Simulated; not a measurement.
## What strain does to PdP2 (C2/c)

PdP2 (C2/c) from a database of computed structures, relaxed with r2SCAN. The symmetry is C2/c (No. 15, monoclinic); a = 6.892 Å, b = 5.864 Å, c = 5.886 Å, β = 121.7° in the conventional setting, 16.87 Å³ an atom. P has 2 P at 2.21–2.23 Å and 2 Pd at 2.35 Å; Pd has 4 P at 2.35 Å.

The axes x, y and z are those of this cell:
```yaml
crystal:
  lattice:
    - [3.44593, -2.93219, -0.00012]
    - [3.44593, 2.93219, -0.00012]
    - [-3.09177, 0.00000, 5.00914]
  atoms:
    - { symbol: P, position: [0.06218, 0.31038, 0.33402] }
    - { symbol: P, position: [0.68962, 0.93782, 0.16598] }
    - { symbol: P, position: [0.31038, 0.06218, 0.83402] }
    - { symbol: P, position: [0.93782, 0.68962, 0.66598] }
    - { symbol: Pd, position: [0.50000, 0.00000, 0.50000] }
    - { symbol: Pd, position: [0.00000, 0.50000, 0.00000] }
```

Unstrained: PBE gives an indirect gap of 0.330 eV, from k = (0.174, -0.198, 0.018) to k = (0.266, 0.266, 0.336); the least direct gap is 0.717 eV at k = (0.266, 0.266, 0.336). r2SCAN gives an indirect gap of 0.555 eV, from k = (0.174, -0.198, 0.018) to k = (0.266, 0.266, 0.336); the least direct gap is 0.961 eV at k = (0.266, 0.266, 0.336). With HSE06 the valence top lies at k = (0.174, -0.198, 0.018) and the conduction bottom at k = (0.266, 0.266, 0.336), 1.003 eV higher; the smallest vertical gap, at L₂, is 1.387 eV. Meshes: PBE 6×6×6, r2SCAN 6×6×6, HSE06 4×4×4. Strains are changes of length per length. After each strain the atoms were relaxed again with r2SCAN in this cell and within any symmetry left, so distortions that break it or need a larger cell weren't tested; points keep the names that they have in the unstrained zone. Calculated for a static, non-magnetic cell.

Changes of the least gap in eV (an overlap counts as a negative gap):
```csv
strain,volume change (%),space group,PBE,r2SCAN,HSE06,"energy rise, r2SCAN (meV/atom)"
isotropic -1.55 % on every length,-4.6,C2/c,-0.062,-0.065,-0.085,16.4
uniaxial +4.75 % along x,+4.7,C2/c,-0.031,-0.033,-0.048,16.1
"epitaxial +4.66 % in the xy plane, free normal strain -3.96 %",+5.2,C2/c,-0.140,-0.211,-0.097,45.6
```

Isotropic -1.55 % on every length. HSE06: the gap goes from 1.003 to 0.918 eV (-0.085 eV); the edges go from (0.174, -0.198, 0.018) → (0.266, 0.266, 0.336) to (0.151, -0.224, 0.055) → (0.267, 0.268, 0.341). Stress change with r2SCAN, compression positive: xx +5.64, yy +8.38, zz +7.25, xz -1.99 GPa.

Uniaxial +4.75 % along x, other directions held. HSE06: the gap goes from 1.003 to 0.955 eV (-0.048 eV); the edges go from (0.174, -0.198, 0.018) → (0.266, 0.266, 0.336) to (0.198, -0.203, 0.005) → (0.272, 0.273, 0.311). Stress change with r2SCAN, compression positive: xx -6.28, yy -3.02, zz -4.34, xz +1.76 GPa.

Epitaxial +4.66 % in the xy plane, free normal strain -3.96 %. HSE06: the gap goes from 1.003 to 0.906 eV (-0.097 eV); the edges go from (0.174, -0.198, 0.018) → (0.266, 0.266, 0.336) to (0.174, -0.177, 0.003) → (-0.039, 0.367, 0.404). Stress change with r2SCAN, compression positive: xx -5.06, yy -12.55, zz +0.05, xz -0.35 GPa.

The runs are scalar-relativistic, without spin-orbit coupling.

Where an edge lies off the special points, it is a point of the mesh or the k point where a search put PBE's edge or least direct gap, reused for the other functionals, whose own edges may lie a little apart.

Coordinates of k points refer to the reciprocal vectors of the primitive cell of the runs.

The meshes of the hybrids are coarse, so their gaps aren't converged to the digits shown.

Wall-clock times with 6 atoms in the input: PBE single point (4 runs), 3.8 to 4.7 s each; r2SCAN single point (4 runs), 8.6 to 11 s each; HSE06 single point (4 runs), 77 to 83 s each. They ran on 4 threads of Arm Neoverse V2. Launch command: `dft run input.yaml --threads 4 --pin off --max-ram 4608MiB --backend cpu --events-out ev --progress --plain --runs-dir out`. The times give a sense of scale, and aren't a controlled comparison. The hosts were shared, so the times are rough. The program was a development build.
